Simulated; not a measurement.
## How the gradients follow the element M in TiCl4 and its analogues

Computed with an electronic-structure code: DFT, PBE, plane waves and PAW, scalar-relativistic, 420 eV cutoff. The cells come from the COD and the Materials Project (computed, not necessarily observed phases), with the atoms as given or relaxed (PBE, cell held). Forces reach 0.3 eV/Å in them. Spin–orbit coupling is left out. All compounds take space group P2_1/c with the same Wyckoff sites and nearly the same cell shape, and differ in the element M (Ti, Ge, Si, Sn). Sites are named by their Wyckoff letter. V_zz in 10²¹ V/m².

```csv
M,compound,source,cell edges (Å),first shell of M on e,M on e: V_zz (η)
Ti,TiCl4,"COD, relaxed","9.670, 6.474, 9.682; β = 102.2°",4 Cl at 2.18 Å,0.23 (0.68)
Ge,GeCl4,"COD, relaxed","9.690, 6.451, 9.774; β = 103.1°",4 Cl at 2.13–2.14 Å,?
Si,SiCl4,MP,"9.791, 6.439, 9.892; β = 103.3°",4 Cl at 2.02 Å,0.068 (0.37)
Sn,SnCl4,"MP, relaxed","9.968, 6.787, 10.089; β = 103.0°",4 Cl at 2.31–2.32 Å,0.61 (0.74)
```

Problem. Estimate the values withheld for GeCl4.

Solution. Ge on e: 0.19 (0.77).

Cost: 4 timed runs behind this (inputs of 20 atoms) took 81 s to 5.6 min of wall time each, on 1 to 4 threads of various Arm Neoverse processors. The hosts were shared with other jobs. The program was a development build.
